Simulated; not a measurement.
Deforming FeSi$_{2}$

```
Fe Si
1.0
     2.68400    0.00000    0.00000
     0.00000    2.68400    0.00000
     0.00000    0.00000    5.12800
Fe Si
1 2
Cartesian
  0.0000 0.0000 0.0000
  1.3420 1.3420 1.3846
  1.3420 1.3420 3.7434
```

Atom numbers follow the list: Fe1, Si2, Si3.

The cell is COD entry 9016134, as deposited and not checked against the literature; nothing was relaxed. It differs from other determinations.

The calculation used DFT, PBEsol, all-electron LAPW, scalar-relativistic.

Sampling and basis: a Γ-centred 14×14×7 k mesh, Fermi–Dirac smearing of 0.08 eV, basis error target 0.5 meV/atom, spin-polarised from start moments Fe1 3 μB (the moments died away, and the run ended non-magnetic).

The unchanged cell is at -1.54 GPa.

In a metal, stresses and small energies carry noise from the k mesh.

x, y and z are the Cartesian axes of the cell as listed; fractional coordinates follow a strain, and an engineering shear is twice the off-diagonal strain component.

**Question.** One change gave: energy change +7 meV/atom; stress change (xx, yy, zz, yz, xz, xy) 0.21, 0.21, 0.29, -3.03, -3.03, -2.32 GPa, compression positive; change of the force on Si2 (-0.090, -0.090, 0.023) eV/Å. Which change was it?
A. equal xy, yz and zx engineering shear strains of +2 %
B. equal xy, yz and zx engineering shear strains of -3 %
C. equal xy, yz and zx engineering shear strains of -2 %
D. equal xy, yz and zx engineering shear strains of -1 %
E. equal xy, yz and zx engineering shear strains of +1 %
F. equal xy, yz and zx engineering shear strains of +3 %

**Answer.** A. For equal xy, yz and zx engineering shear strains of -2 %: energy change +7 meV/atom; stress change (xx, yy, zz, yz, xz, xy) 0.22, 0.22, 0.30, 3.45, 3.45, 2.73 GPa, compression positive; change of the force on Si2 (0.122, 0.122, 0.024) eV/Å. For equal xy, yz and zx engineering shear strains of +1 %: energy change +2 meV/atom; stress change (xx, yy, zz, yz, xz, xy) 0.05, 0.05, 0.07, -1.57, -1.57, -1.22 GPa, compression positive; change of the force on Si2 (-0.048, -0.048, 0.006) eV/Å. For equal xy, yz and zx engineering shear strains of +3 %: energy change +14 meV/atom; stress change (xx, yy, zz, yz, xz, xy) 0.46, 0.46, 0.65, -4.37, -4.37, -3.31 GPa, compression positive; change of the force on Si3 (0.124, 0.124, -0.051) eV/Å. For equal xy, yz and zx engineering shear strains of -3 %: energy change +17 meV/atom; stress change (xx, yy, zz, yz, xz, xy) 0.51, 0.51, 0.68, 5.32, 5.32, 4.24 GPa, compression positive; change of the force on Si3 (-0.196, -0.196, -0.055) eV/Å. For equal xy, yz and zx engineering shear strains of -1 %: energy change +2 meV/atom; stress change (xx, yy, zz, yz, xz, xy) 0.05, 0.05, 0.07, 1.67, 1.67, 1.32 GPa, compression positive; change of the force on Si2 (0.056, 0.056, 0.006) eV/Å.

Cost: 7 timed runs behind this (inputs of 3 atoms) took 2.3 to 6.4 min of wall time each (median 6.2 min), on one thread of Arm Neoverse V2. Launch command: `dft run input.yaml --threads 1 --pin off --max-ram 6144MiB --backend cpu --events-out ev --progress --plain --runs-dir out`. The hosts were shared, and the program was a development build.
